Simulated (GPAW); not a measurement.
**CdAg in GPAW: convergence with basis set**

CdAg:

```xyz
2
Lattice="3.3300 0.0000 0.0000 0.0000 3.3300 0.0000 0.0000 0.0000 3.3300" Properties=species:S:1:pos:R:3 pbc="T T T"
Cd    1.6650    1.6650    1.6650
Ag    0.0000    0.0000    0.0000
```

| Quantity | Value |
| --- | --- |
| Program | GPAW 26.7.0 |
| Task | convergence study |
| Functional | PBE |
| Potentials or basis | GPAW PAW data sets (gpaw-data 1.2.1) |
| Basis | lcao:sz(dzp) |
| Grid spacing | 0.16 Å |
| k mesh | 8 × 8 × 8 |
| Occupations | fermi-dirac, width 0.05 eV |
| Spin | no spin polarisation |

These are the settings of the first run; the series varies basis set, with any setting tied to it.

Hardware: 1 thread of Intel(R) Xeon(R) Platinum 8488C (Sapphire Rapids), with other jobs on the host.

| basis set | energy less the tightest run, at zero smearing (meV/atom) | SCF cycles | CPU time (s) | peak memory (GiB) |
| --- | --- | --- | --- | --- |
| lcao:sz(dzp) | 233.86 | 9 | 370 | 0.22 |
| lcao:szp(dzp) | 202.49 | 9 | 520 | 0.24 |
| lcao:dz(dzp) | 0.00 | 9 | 500 | 0.27 |
| lcao:dzp | timed out after 830 s | - | - | - |
| fd | timed out after 87 s | - | - | - |

Not settled before the last step: the energy (to 1 meV/atom). The tightest run that finished is the yardstick and may itself not be fully converged.
